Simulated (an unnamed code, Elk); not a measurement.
**Pb: Fourier components of the all-electron density**

```
Pb
1.0
     3.03861   -1.75032    0.00000
     3.03861    1.75032    0.00000
    -2.11546    0.00000    6.09522
Pb
2
Direct
  0.09149 0.09149 0.27371
  0.90851 0.90851 0.72629
```

Atoms are numbered in the order listed.

The cell is the one relaxed in the Materials Project (mp-1057273), not relaxed further here; entries there can be hypothetical.

No spin–orbit coupling, which matters for the heavy atoms here.

Method: Elk 11.2.3 with local patches, DFT, PBE, all-electron APW+lo, Dirac cores, scalar-relativistic bands.

Numerical set-up: a Γ-centred 10×10×5 k mesh, Fermi–Dirac smearing of 0.0272 eV, R·Kmax = 8 on the mean sphere radius, lmax = 10, no spin polarisation; the unnamed code's LAPW agrees with Elk's plain run of this crystal in finding no gap (where the two part, Elk's levels and gaps are left out).

|F| is in electrons for the cell listed above (2 atoms), for atoms at rest (no thermal factor, no anomalous dispersion); h k l refer to that cell's reciprocal vectors, one member of each set of equal d and |F|.

Q: List the first reflections with d and |F|.

A: 
| h k l | count | d (Å) | sin θ/λ (1/Å) | F modulus (e) |
| --- | --- | --- | --- | --- |
| 0 0 1 | 2 | 6.0952 | 0.082 | 23.42 |
| 0 0 2 | 2 | 3.0476 | 0.164 | 138.43 |
| 1 1 -1 | 2 | 3.0043 | 0.166 | 121.59 |
| 0 1 0 | 4 | 2.9889 | 0.167 | 121.09 |
| 0 1 -1 | 4 | 2.8853 | 0.173 | 59.20 |
| 1 1 0 | 2 | 2.8706 | 0.174 | 58.51 |
| 1 1 -2 | 2 | 2.5477 | 0.196 | 91.88 |
| 0 1 1 | 4 | 2.5190 | 0.198 | 92.14 |
| 1 0 -2 | 4 | 2.3432 | 0.213 | 131.51 |
| 1 1 1 | 2 | 2.3203 | 0.215 | 131.37 |
| 0 0 3 | 2 | 2.0317 | 0.246 | 56.86 |
| 1 1 -3 | 2 | 1.9954 | 0.251 | 84.62 |
| 1 0 2 | 4 | 1.9722 | 0.254 | 83.85 |
| 0 1 -3 | 4 | 1.8319 | 0.273 | 16.29 |
| 1 1 2 | 2 | 1.8138 | 0.276 | 15.62 |
| 1 2 -1 | 4 | 1.7532 | 0.285 | 125.63 |
| 1 -1 0 | 2 | 1.7503 | 0.286 | 125.55 |
| 2 1 -2 | 4 | 1.6906 | 0.296 | 17.81 |
| 1 -1 -1 | 4 | 1.6823 | 0.297 | 18.36 |
| 2 1 0 | 4 | 1.6792 | 0.298 | 18.94 |

Q: What is F(000)?

A: The number of electrons in the cell, 164.

Wall-clock times with 2 atoms in the input: unnamed code, 80 s, on one thread (processor not recorded). The unnamed code was a development build.
